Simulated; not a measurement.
CdBr2 (started from an entry of an open crystallographic database), relaxed with r2SCAN+rVV10, was run under altered settings. All numbers are computed, without spin polarisation but where a row says otherwise.

```xyz
3
Lattice="1.9905 1.1492 6.2828 -1.9905 1.1492 6.2828 0.0000 -2.2985 6.2828" Properties=species:S:1:pos:R:3 pbc="T T T"
Cd    0.0000    0.0000    0.0000
Br    0.0000    0.0000    4.7168
Br    0.0000    0.0000   14.1316
```

The base run's other keys:
```yaml
kpoints:
  mp_grid: { grid: [6, 6, 6] }
hamiltonian:
  xc: r2scan
scf:
  occupations: { method: fixed }
  n_extra_bands: 4
```

It takes 6 iterations with 2201 plane waves at 500 eV and 32 k points, and leaves a mean stress of +0.90 GPa. The gap over this mesh is 3.444 eV.

Outcomes, with energy and stress as changes against the base:
```tsv
setting	outcome	ΔF (meV/atom)	Δ mean stress (GPa)	gap on the mesh (eV)	iterations
hamiltonian.dispersion: d3bj	converged, warned	-131	-0.74	3.444	6
scf.max_iter: 5	not converged	–	–	–	5
hamiltonian.pseudopotentials: nc (cutoff then 1306 eV)	converged	–	-0.02	3.447	7
crystal.symmetry.detect: false	converged	0.0	0.00	3.444	6
scf.occupations: cold 0.5	converged	0.0	0.00	3.444	6
scf.mixing.beta: 1.0	converged	0.0	0.00	3.444	6
basis.ecutwfc: 750	converged	-2.2	0.00	3.444	6
scf.convergence.dr2_threshold: 1e-12	converged	0.0	0.00	3.444	10
kpoints.mp_grid.shift: [0.5, 0.5, 0.5]	converged	0.0	0.00	3.564	6
kpoints.mp_grid.grid: [0, 4, 4]	refused	–	–	–	–
scf.max_iter: 1	not converged	–	–	–	1
basis.ecutrho_ratio: 1	converged, warned	-104	+1.11	3.358	7
hamiltonian.xc: pw91	refused	–	–	–	–
hamiltonian.xc: b3pw	refused	–	–	–	–
```
A dash marks a value that wasn't obtained or can't be compared. Stress is positive in compression.

- hamiltonian.dispersion: d3bj. The free energy moves by -131 meV an atom, the mean stress by -0.74 GPa and the gap on the mesh by 0.000 eV (to 3.444). A pairwise correction adds to energy, forces and stress and leaves the bands alone. Warned: dispersion damping borrowed.
- scf.max_iter: 5. No converged result was reached. It stopped after 5 iterations; the base needs 6. Nothing that it printed is a property of the solid. Error: did not converge after 5 iterations: dr2 = 5.77e-7 (threshold 1.00e-7), under the density mixer `msr1`, which `scf.mixing.algorithm: auto` chose by the deck's other keys (type `scf.mixing.algorithm: msr1` to keep it) […]
- basis.ecutwfc: 750. 4031 plane waves in place of 2201. The free energy moves by -2.2 meV an atom, the mean stress by 0.00 GPa and the gap on the mesh by 0.000 eV (to 3.444). The base cutoff was converged to that degree.
- kpoints.mp_grid.shift: [0.5, 0.5, 0.5]. The free energy moves by 0.0 meV an atom, the mean stress by 0.00 GPa and the gap on the mesh by +0.120 eV (to 3.564). The gap changes mostly because other points are sampled; a mesh that misses a band edge overestimates it.
- kpoints.mp_grid.grid: [0, 4, 4]. The program doesn't start. Error: invalid value for `kpoints.mp_grid.grid`: each dimension must be in 1..=255
- scf.max_iter: 1. The calculation stopped without meeting its thresholds. It stopped after 1 iteration; the base needs 6. Nothing that it printed is a property of the solid. Error: did not converge after 1 iteration: dr2 = 2.23e-2 (threshold 1.00e-7), under the density mixer `msr1`, which `scf.mixing.algorithm: auto` chose by the deck's other keys (type `scf.mixing.algorithm: msr1` to keep it) […]
- basis.ecutrho_ratio: 1. The free energy moves by -104 meV an atom, the mean stress by +1.11 GPa and the gap on the mesh by -0.086 eV (to 3.358). A density grid this coarse aliases the density, so the change is an error. Warned: cutoff below recommended.
- hamiltonian.xc: pw91. It is rejected at once. Error: YAML parse error: line 13 column 7: hamiltonian.xc: unknown variant `pw91`, expected one of […]
- hamiltonian.xc: b3pw. It is rejected at once. Error: YAML parse error: line 13 column 7: hamiltonian.xc: unknown variant `b3pw`, expected one of […]

Within 1 meV an atom, 0.1 GPa and 0.005 eV of the base stay: crystal.symmetry.detect: false; scf.occupations: cold 0.5; scf.mixing.beta: 1.0; scf.convergence.dr2_threshold: 1e-12.

The runs are scalar-relativistic, without spin-orbit coupling.

Run times: 12 of the runs behind this (inputs of 3 atoms; 2 unconverged or failed) lasted 2 to 18 s of wall time each (median 4.4 s), on 4 threads (processor not recorded). Among them: r2SCAN single point, 4.3 s. Launch command: `dft run input.yaml --threads 4 --pin off --max-ram 3686MiB --backend cpu --events-out ev --progress --plain --runs-dir out`. The program was a development build.
